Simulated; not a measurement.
**Two runs on SrGaGeH**

The cell is COD entry 4124013, as deposited and not checked against the literature; nothing was relaxed.

First run: DFT, PBE, PAW with the program's default frozen-core files, scalar-relativistic.

Command: `dft run input.yaml --threads 1 --pin off --max-ram 3072MiB --backend cpu --events-out ev --progress --plain --runs-dir out` The run took 39 s on 1 thread of Intel(R) Xeon(R) 6975P-C (Granite Rapids), with other jobs on the host.

```yaml
crystal:
  lattice:
    - [4.2221017938, 0.0, 0.0]
    - [-2.1110508969, 3.6564474108, 0.0]
    - [0.0, 0.0, 4.9691]
  atoms:
    - { symbol: Sr, position: [0.0, 0.0, 0.0] }
    - { symbol: Ga, position: [0.6666666667, 0.3333333333, 0.5585] }
    - { symbol: Ge, position: [0.3333333333, 0.6666666667, 0.4402] }
    - { symbol: H, position: [0.6666666667, 0.3333333333, 0.9056] }
kpoints:
  mp_grid: { grid: [8, 8, 6] }
  band_path:
    path:
      - [0.0, 0.0, 0.0]
      - [0.5, 0.0, 0.0]
      - [0.3333333333, 0.3333333333, 0.0]
      - [0.0, 0.0, 0.0]
      - [0.0, 0.0, 0.5]
      - [0.5, 0.0, 0.5]
      - [0.3333333333, 0.3333333333, 0.5]
      - [0.0, 0.0, 0.5]
      - [0.5, 0.0, 0.5]
    npoints: 14
scf:
  occupations: { method: fermi_dirac, width: 0.03 }
hamiltonian:
  xc: pbe
  pseudopotentials: { kind: paw }
output:
  forces: true
  stress: true
  eigenvalues: true
  efg: { contact_densities: true }
  populations: true
  bader: true
  dos: { projected: true, de: 0.2, e_range: [-14, 8] }
  write_density: true
  write_potential: true
  elf: true
  volumetric_format: npy
```

Result: converged; pressure 1.38 GPa; largest force 0.179 eV/Å; gap on the k mesh 0.51 eV; 7 SCF iterations.

The input is then changed:

```diff
@@ -28,4 +28,5 @@
   xc: pbe
   pseudopotentials: { kind: paw }
+  dispersion: d3bj
 output:
   forces: true
@@ -34,9 +35,3 @@
   efg: { contact_densities: true }
   populations: true
-  bader: true
-  dos: { projected: true, de: 0.2, e_range: [-14, 8] }
-  write_density: true
-  write_potential: true
-  elf: true
-  volumetric_format: npy
```

(1) What does the second run give?

Answers

(1) It converged; pressure -0.75 GPa; largest force 0.179 eV/Å; gap on the k mesh 0.51 eV; 7 SCF iterations.
